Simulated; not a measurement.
## LaSF single point

input.yaml

```yaml
crystal:
  lattice:
    - [4.01005006, 0.0, 0.0]
    - [0.0, 4.01005006, 0.0]
    - [0.0, 0.0, 6.91837365]
  atoms:
    - { symbol: F, position: [0.75, 0.25, 0.0] }
    - { symbol: F, position: [0.25, 0.75, 0.0] }
    - { symbol: La, position: [0.25, 0.25, 0.2305] }
    - { symbol: La, position: [0.75, 0.75, 0.7695] }
    - { symbol: S, position: [0.25, 0.25, 0.648] }
    - { symbol: S, position: [0.75, 0.75, 0.352] }
  symmetry: { tolerance: 0.0003 }
kpoints:
  mp_grid: { grid: [6, 6, 4], shift: [0, 0, 0] }
  band_path:
    path:
      - [0.0, 0.0, 0.0]
      - [0.0, 0.5, 0.0]
      - [0.5, 0.5, 0.0]
      - [0.0, 0.0, 0.0]
      - [0.0, 0.0, 0.5]
      - [0.0, 0.5, 0.5]
      - [0.5, 0.5, 0.5]
      - [0.0, 0.0, 0.5]
      - [0.0, 0.5, 0.0]
      - [0.0, 0.5, 0.5]
      - [0.5, 0.5, 0.0]
    npoints: 6
magnetization:
  spin_polarized: false
scf:
  occupations: { method: cold, width: 0.0151 }
  lower_state_search: "off"
  max_iter: 200
hamiltonian:
  pseudopotentials: { kind: paw }
  xc: pbe
basis:
  ecutwfc: 420
  fft_grid_basis: typed
output:
  forces: true
  stress: true
  eigenvalues: true
  bader: true
  populations: true
  elf: true
  write_potential: true
  volumetric_format: npy
  dos:
    e_range: [-12, 8]
    de: 0.05
    projected: { site_lists: { F: [F], La: [La], S: [S] } }
checkpoint:
  read: saved_state
```

The saved state is an earlier solution for the same cell, perhaps on another mesh. 

Excerpt of what it printed:

```
SCF iter   1: F=—  Δρ=5.01e-4  dr2=4.90e-5
SCF iter   2: F=—  S|Δr|=    0.00e0  Δρ=2.65e-4  dr2=1.61e-5
SCF iter   3: F=—  S|Δr|=    0.00e0  Δρ=6.54e-5  dr2=4.07e-6
SCF iter   4: F=—  S|Δr|=    0.00e0  Δρ=2.64e-5  dr2=2.60e-7
SCF iter   5: F=-15934.0706 eV  S|Δr|=    0.00e0  Δρ=6.30e-6  dr2=2.12e-8
Free energy (F): -15934.0706 eV
Harris-Foulkes:  -15934.0706 eV  (|F-HF|=8.66e-8)
Internal energy: -15934.0706 eV  (E = F + TS)
E sigma→0 (E₀):  -15934.0706 eV
Fermi energy:    10.3150 eV
--- Per-component energies (eV) ---
  E_band       = -60.8692
  E_kinetic    = 1014.7670
  E_local      = -2085.6803  (includes V_loc(G=0)·N_el)
  E_nonlocal   = 396.1962
  E_hartree    = 782.3062
  E_xc         = -636.3083
  E_vxc        = -679.5407  (∫ρ·V_xc dr)
  E_paw        = -12435.9820  (= ΣΔE_a)
  E_vpaw       = -271.2262  (= ΣTr[D̂ρ^β])
  E_aug_tail   = 0.0041  (compensation charges beyond the density's cutoff)
  E_ewald      = -2969.3735
  E_smearing   =  0.0000  (= −TS)
--- Stress (GPa, compression-positive) ---
        3.7008       0.0000       0.0000
        0.0000       3.7008       0.0000
        0.0000       0.0000       4.0232
  P = ⅓ Tr σ = 3.8083 GPa (38.083 kbar)
--- Bader charges: 6 sites ---
  site symbol  charge [e]  shift [e]
     0      F     -0.8084     0.0000
     1      F     -0.8084     0.0000
     2     La      2.0105     0.0000
     3     La      2.0105     0.0000
     4      S     -1.2021     0.0000
     5      S     -1.2021     0.0000
```

Total energies depend on the potentials used, so only differences within one code and one set of settings carry meaning.

Origin: a database entry at a rescaled volume. Caveats: f levels without a U or exact exchange are poorly placed.

Time and hardware: the run behind this (6 atoms in its input) took 36 s of wall time on one thread (processor not recorded). The program was a development build.
